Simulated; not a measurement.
CsH (Pm-3m): from strained cells to moduli

```xyz
2
Lattice="3.7247 0.0000 0.0000 0.0000 3.7247 0.0000 0.0000 0.0000 3.7247" Properties=species:S:1:pos:R:3 pbc="T T T"
Cs    0.0000    0.0000    0.0000
H     1.8623    1.8623    1.8623
```

Computed, not measured; unless marked otherwise by PBEsol, all-electron LAPW, scalar-relativistic. k mesh 6×6×6, fixed occupations, basis error target 1 meV/atom. The cell was relaxed by PAW under this functional, which moved its volume by -7 % from the database entry's. The structure is one entry of a database and needn't be the stable phase.

The cell is cubic and carries a residual pressure of 0.00 GPa at this level. Each strain component that symmetry leaves independent is applied at ±0.005, the ions relax wherever a strain frees them, and the stress (tension positive, GPa) is read. Shears are engineering strains, γ = 2ε.

```tsv
strain	size	σxx	σyy	σzz	σyz	σxz	σxy
xx	-0.005	-0.2280	0.0018	0.0018	0.0000	0.0000	0.0000
xx	+0.005	0.2203	-0.0022	-0.0022	0.0000	0.0000	0.0000
yz	-0.005	-0.0005	-0.0004	-0.0004	-0.0363	0.0000	0.0000
yz	+0.005	-0.0005	-0.0004	-0.0004	0.0363	0.0000	0.0000
```

A central difference gives one constant, for example C11 ≈ (0.2203 − (-0.2280))/(0.01) = 44.8 GPa; the program then imposes the crystal's symmetry on the whole matrix.

Problem. What are the independent elastic constants?

Solution. C11 = 44.8, C12 = -0.4, C44 = 7.3 GPa.

Problem. Do they meet the Born conditions?

Solution. C11 − C12 = 45.2, C11 + 2C12 = 44.0 and C44 = 7.3 GPa must all be positive, so the crystal is elastically stable; that says nothing yet of its phonons.

Problem. What moduli does a random aggregate of grains have?

Solution. B = (C11 + 2C12)/3 = 14.7 GPa. G_V = (C11 − C12 + 3C44)/5 = 13.4 and G_R = 5(C11 − C12)C44/(4C44 + 3(C11 − C12)) = 10.0, so G_H = 11.7 GPa. Then E = 9BG/(3B + G) = 27.7 GPa, ν = (3B − 2G)/(6B + 2G) = 0.186 and B/G = 1.26, on the brittle side of Pugh's 1.75 (a rule of thumb, made for metals; it doesn't predict ductility here).

Problem. With the density of 4.304 g/cm³, how fast does sound travel, and what Debye temperature follows?

Solution. 

```csv
direction,slow (m/s),middle (m/s),fast (m/s)
[100],1299,1299,3228
[110],1299,2292,2617
[111],2016,2016,2379
```

The mean of v⁻³ over directions and branches gives v_m = 1749 m/s and θ_D = (ħ/k_B) v_m (6π²n)^(1/3) = 176 K, n being atoms per volume. Young's modulus spans 19 to 45 GPa over directions, and the universal anisotropy index is 1.72.

Problem. How far do the constants move if PAW replaces LAPW in the same cell?

Solution. 

| constant | LAPW (GPa) | PAW (GPa) | difference |
| --- | --- | --- | --- |
| C11 | 44.8 | 44.8 | 0.0 |
| C12 | -0.4 | -0.4 | 0.0 |
| C44 | 7.3 | 7.2 | -0.1 |

Problem. How do the constants change if the ions are clamped to the homogeneous strain?

Solution. None moves by more than 0.3 GPa: by symmetry a homogeneous strain puts no force on these sites.

Problem. What happens at 2 GPa (cell relaxed there)?

Solution. The volume falls to 0.9002 of its value, and C11 = 61.4, C12 = 4.7, C44 = 11.9 GPa (slopes of the stress), in this structure whether or not another phase takes over.

Known limits: the frozen-core PAW files of the compared runs were fitted under PBE, their cores solved anew for this functional.

Cost: 4 timed runs behind this (PBEsol elastic-constant; inputs of 2 atoms) took 7.3 to 22 s of wall time each, on one thread of Arm Neoverse V1. Launch command: `dft run input.yaml --threads 1 --pin off --max-ram 2560MiB --backend cpu --events-out ev --progress --plain --runs-dir out`. The hosts were shared, and the program was a development build.
